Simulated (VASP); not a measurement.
Something may be wrong with this VASP 6.6.1 calculation of TiRh.

INCAR

```
AGGAC = 0.0
ALGO = Normal
EDIFF = 1E-13
ENCUT = 520
GGA = CX
ISIF = 2
ISMEAR = 1
LASPH = True
LCHARG = False
LMAXMIX = 4
LREAL = False
LUSE_VDW = True
LWAVE = False
NELM = 63
PREC = Accurate
SIGMA = 0.1
```

KPOINTS

```
k-points
0
Gamma
  9 9 8
```

The input POSCAR:

```
TiRh
3.0034
    0.999934407671      0.005918958514      0.008112139575
    0.005918958514      0.979180262369     -0.002055004328
    0.009094692682     -0.002304055404      1.127660318306
Rh Ti
1 1
Direct
    0.0000000000      0.0000000000      0.0000000000
    0.5000000000      0.5000000000      0.5000000000
```

Contents of KPOINTS_OPT:

```
path XGY,LGZ,NGM,RG
10
line-mode
reciprocal
 0.0000000000  0.0000000000  0.5000000000  X
 0.0000000000  0.0000000000  0.0000000000  G

 0.0000000000  0.0000000000  0.0000000000  G
 0.0000000000 -0.5000000000  0.0000000000  Y

 0.0000000000 -0.5000000000  0.5000000000  L
 0.0000000000  0.0000000000  0.0000000000  G

 0.0000000000  0.0000000000  0.0000000000  G
 0.5000000000  0.5000000000  0.0000000000  Z

 0.5000000000  0.5000000000  0.5000000000  N
 0.0000000000  0.0000000000  0.0000000000  G

 0.0000000000  0.0000000000  0.0000000000  G
 0.5000000000  0.0000000000  0.0000000000  M

 0.5000000000  0.0000000000  0.5000000000  R
 0.0000000000  0.0000000000  0.0000000000  G
```

Potentials or basis: VASP PAW PBE potentials, release 64 (Rh_pv, Ti_sv).

Launch:

```sh
$ cat potpaw_PBE.64/Rh_pv/POTCAR potpaw_PBE.64/Ti_sv/POTCAR > POTCAR
$ mpirun -np 1 vasp_std > vasp.out
```

OUTCAR:

```text
EDIFF = 1E-13
   ENCUT = 520
   GGA = CX
   ISIF = 2
   ISMEAR = 1
   LASPH = True
   LREAL = False
   NELM = 63
   PREC = Accurate

 ion  position               nearest neighbor table
   1  0.000  0.000  0.000-   2 2.67   2 2.67   2 2.70   2 2.70   2 2.71   2 2.71   2 2.72   2 2.72

   2  0.500  0.500  0.500-   1 2.67   1 2.67   1 2.70   1 2.70   1 2.71   1 2.71   1 2.72   1 2.72

  LATTYP: Found a triclinic cell.
 ALAT       =     5.4166292443
 B/A-ratio  =     0.6252841138
 C/A-ratio  =     0.5429447120
 COS(alpha) =     0.0040929388
[... 190 lines left out ...]
  --------------------------------------------------------------------------------------
  -------------------------------------------------------------------------------------
  Total       -1.5216222     -0.8932703     -0.9029876     -0.1110740      0.0481790     -0.1565266
  in kB      -81.5100839    -47.8506023    -48.3711360     -5.9499973      2.5808474     -8.3847998
  external PRESSURE =     -59.2439407 kB  Pullay stress =       0.0000000 kB

 VOLUME and BASIS-vectors are now :
 -----------------------------------------------------------------------------
  energy-cutoff  :      520.00
  volume of cell :       29.91
      direct lattice vectors                 reciprocal lattice vectors
     3.003203000  0.017777000  0.024364000     0.333011595 -0.002018637 -0.002689896
     0.017777000  2.940870000 -0.006172000    -0.002018637  0.340049126  0.000711075
     0.027315000 -0.006920000  3.386815000    -0.002399291  0.000634214  0.295283305

 POSITION                                       TOTAL-FORCE (eV/Angst)
 -----------------------------------------------------------------------------------
      0.00000      0.00000      0.00000        -0.000000     -0.000000      0.000000
      1.52415      1.47586      1.70250         0.000000      0.000000      0.000000
 -----------------------------------------------------------------------------------
    total drift:                                0.000000      0.000000     -0.000000

  FREE ENERGIE OF THE ION-ELECTRON SYSTEM (eV)
  ---------------------------------------------------
  free  energy   TOTEN  =       -11.0233917693 eV

  energy  without entropy=      -11.0240622532  energy(sigma->0) =      -11.02361526

Total vdW correction in eV:      4.0806892
```

On the terminal:

```text
POSCAR found type information on POSCAR RhTi
 POSCAR found :  2 types and       2 ions
[... 50 lines left out ...]
 Start KPOINTS_OPT (optional k-point list driver)
k-point batch [1-70\70]
```

**Question.** What happened, and what is wrong with the input?

**Answer.** The calculation hadn't finished when its time ran out. The input holds a flaw that was put in on purpose: threshold below the noise (EDIFF = 1e-13).

The vdW-DF-cx band structure behind this (2 atoms in its input) was stopped at its time limit after 6 min of wall time on one MPI rank of Intel Xeon Platinum 8488C (Sapphire Rapids). The host was shared, so the time is rough.
